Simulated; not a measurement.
A plane-wave DFT run (scalar-relativistic PAW potentials unless the input names others): input and command.

```yaml
crystal:
  lattice:
    - [1.7857375322, -1.7857375322, 0.0]
    - [1.7857375322, 0.0, -1.7857375322]
    - [9.5239335051, 5.9524584407, 5.9524584407]
  atoms:
    - { symbol: C, position: [0.4860888889, 0.4860888889, 0.2708666667] }
    - { symbol: C, position: [-0.0694666667, -0.0694666667, 0.1042] }
    - { symbol: C, position: [0.0416444444, 0.0416444444, 0.4375333333] }
    - { symbol: C, position: [0.1527555556, 0.1527555556, 0.7708666667] }
    - { symbol: C, position: [0.5972, 0.5972, 0.6042] }
    - { symbol: C, position: [-0.2916888889, -0.2916888889, 0.9375333333] }
    - { symbol: C, position: [0.4027555556, 0.4027555556, 0.3958666667] }
    - { symbol: C, position: [0.8472, 0.8472, 0.2292] }
    - { symbol: C, position: [-0.0416888889, -0.0416888889, 0.5625333333] }
    - { symbol: C, position: [0.0694222222, 0.0694222222, 0.8958666667] }
    - { symbol: C, position: [-0.4861333333, -0.4861333333, 0.7292] }
    - { symbol: C, position: [0.2916444444, 0.2916444444, 0.0625333333] }
basis:
  ecutwfc: 420
kpoints:
  mp_grid: { grid: [10, 10, 2] }
hamiltonian:
  xc: pbe
scf:
  occupations: { method: gaussian, width: 0.05 }
  max_iter: 100
output:
  forces: true
  eigenvalues: true
  stress: true
total_charge: 4
```

```bash
dft run input.yaml --threads 2 --pin off --max-ram 5120MiB --backend cpu --events-out ev --progress --plain --runs-dir out
```

Abridged log:
```
Warning: crystal.symmetry: narrowed to the stabiliser of the k-point mesh — unitary ops 12 → 4; excluded 8 operations that carry a point of the 10×10×2 mesh (shift [0, 0, 0]) off the mesh (the run samples exactly the mesh kpoints.mp_grid names, as under crystal.symmetry.detect: false, and its converged state has the mesh's symmetry, not the crystal's; ε∞, the Born charges and the force constants of a linear response (`dielectric:` by the response, `phonons.method: dfpt`) are averaged over those of the crystal's operations that the state keeps within a tolerance, where `mesh_tensors`, `unaverag ...
Pseudopotentials: kind: paw
Pseudopotential: C, paw, valence charge 4, recommended cutoff 420 eV (normal)
Functional definition: PBE
Crystal: 12 atoms, lattice volume = 68.334 Å³
Basis set: ecut = 420 eV, 1343 PW (Γ), exchange–correlation on 36×36×180 points (8 copies of the dense FFT grid, shifted against one another)
Bands: 34, of which v1, the nominal top of the filled ones, is band 22 counted from 1 (21 counted from 0)
Symmetry: 4 space group operations
k-points: 62 of 200
Initial density: superposition of atomic densities (neutral atoms scaled as one to the charged cell's electrons: chi_scale 0, normalization atom), corrected by the library's trained network
Initial wavefunctions: pseudopotential atomic-orbital guess
Functional: x = pbe(κ = 0.804, μ = 0.21951497), c = pbe(β = 0.06672455)
SCF iter   1: F=—  HF=-3052.887881 eV  |F-HF|=—  |Δ(HF+E_count)|=         —  Δρ=5.77e-2  dr2=2.18e1  ethr=1.77e-3  ⟨swp⟩=5.9  Hψ=9606  notcnv=0  defer=121
SCF iter   2: F=—  HF=-3052.074225 eV  |F-HF|=—  |Δ(HF+E_count)|=   8.14e-1  Δρ=2.00e-2  dr2=1.64e0  ethr=1.77e-3  ⟨swp⟩=2.9  Hψ=3991  notcnv=0  defer=398
SCF iter   3: F=—  HF=-3052.013286 eV  |F-HF|=—  |Δ(HF+E_count)|=   6.09e-2  Δρ=6.84e-3  dr2=2.87e-1  ethr=1.77e-3  ⟨swp⟩=2.3  Hψ=2728  notcnv=0  defer=398
SCF iter   4: F=—  HF=-3052.011575 eV  |F-HF|=—  |Δ(HF+E_count)|=   1.71e-3  Δρ=2.16e-3  dr2=4.32e-3  ethr=6.53e-4  ⟨swp⟩=1.0  Hψ=1762  notcnv=0  defer=398
SCF iter   5: F=—  HF=-3052.011957 eV  |F-HF|=—  |Δ(HF+E_count)|=   3.82e-4  Δρ=7.37e-4  dr2=2.30e-3  ethr=9.81e-6  ⟨swp⟩=2.7  Hψ=3378  notcnv=0  defer=392
SCF iter   6: F=—  HF=-3052.011987 eV  |F-HF|=—  |Δ(HF+E_count)|=   3.04e-5  Δρ=2.64e-4  dr2=3.10e-4  ethr=5.24e-6  ⟨swp⟩=1.0  Hψ=1715  notcnv=0  defer=392
SCF iter   7: F=—  HF=-3052.011995 eV  |F-HF|=—  |Δ(HF+E_count)|=   7.35e-6  Δρ=5.36e-5  dr2=6.95e-6  ethr=7.05e-7  ⟨swp⟩=1.0  Hψ=1716  notcnv=0  defer=392
SCF iter   8: F=—  HF=-3052.012010 eV  |F-HF|=—  |Δ(HF+E_count)|=   1.52e-5  Δρ=1.19e-5  dr2=3.57e-7  ethr=1.58e-8  ⟨swp⟩=2.2  Hψ=2433  notcnv=0  defer=392
SCF iter   9: F=-3052.012010 eV  HF=-3052.012010 eV  |F-HF|=1.53e-9  |Δ(HF+E_count)|=   2.55e-8  Δρ=1.51e-6  dr2=2.51e-9  ethr=2.27e-10  ⟨swp⟩=12.1  Hψ=10903  notcnv=0
SCF 1 converged in 9 iterations: F = -3052.012010 eV  dr2 = 2.51e-9
SCF converged after 9 iterations
Free energy (F): -3052.012010 eV
Harris-Foulkes:  -3052.012010 eV  (|F-HF|=1.53e-9)
Internal energy: -3052.004383 eV  (E = F + TS)
E sigma→0 (E₀):  -3052.008197 eV
Entropy (-TS):   -0.007626 eV (-0.636 meV/atom)
Fermi energy:    10.577666 eV
--- Forces (eV/Å), atoms counted from 1 ---
  atom   1  C     -0.10627019    -0.08125703    -0.08125703
  atom   2  C     -1.52685757    -1.51117387    -1.51117387
  atom   3  C     -0.09082280    -0.05268366    -0.05268366
  atom   4  C     -0.38554946    -0.37238105    -0.37238105
  atom   5  C     -0.02469989     0.02071729     0.02071729
  atom   6  C     -2.88436295    -2.87804588    -2.87804588
  atom   7  C      0.02469989    -0.02071729    -0.02071729
  atom   8  C      0.38554946     0.37238105     0.37238105
  atom   9  C      0.09082280     0.05268366     0.05268366
  atom  10  C      1.52685757     1.51117387     1.51117387
  atom  11  C      0.10627019     0.08125703     0.08125703
  atom  12  C      2.88436295     2.87804588     2.87804588
--- Stress (GPa, compression-positive) ---
       48.698279       0.714467       0.714467
        0.714467      48.660089       0.558144
        0.714467       0.558144      48.660089
  P = ⅓ Tr σ = 48.6728 GPa (486.728 kbar)
```

What should be changed?

The fault is a net charge on a solid that should be neutral, 4 electrons a cell too few, offset by a uniform background, so that energy and pressure hang on that convention (total_charge: not typed → 4, the first being the value of the sound run). Setting it back cures it. The run converged all the same, with a total energy on another zero, pressure 48.67 GPa (with the neutralising background of the charged cell), largest force 4.989 eV/Å, no gap on the mesh, so convergence alone doesn't show that an input is right. A reference run from the same start on usual settings converged with pressure 0.71 GPa, largest force 3.477 eV/Å, no gap on the mesh.

Time: 2.2 s on 2 threads of Intel(R) Xeon(R) 6975P-C (Granite Rapids), with other jobs on the host, peak memory 0.44 GiB.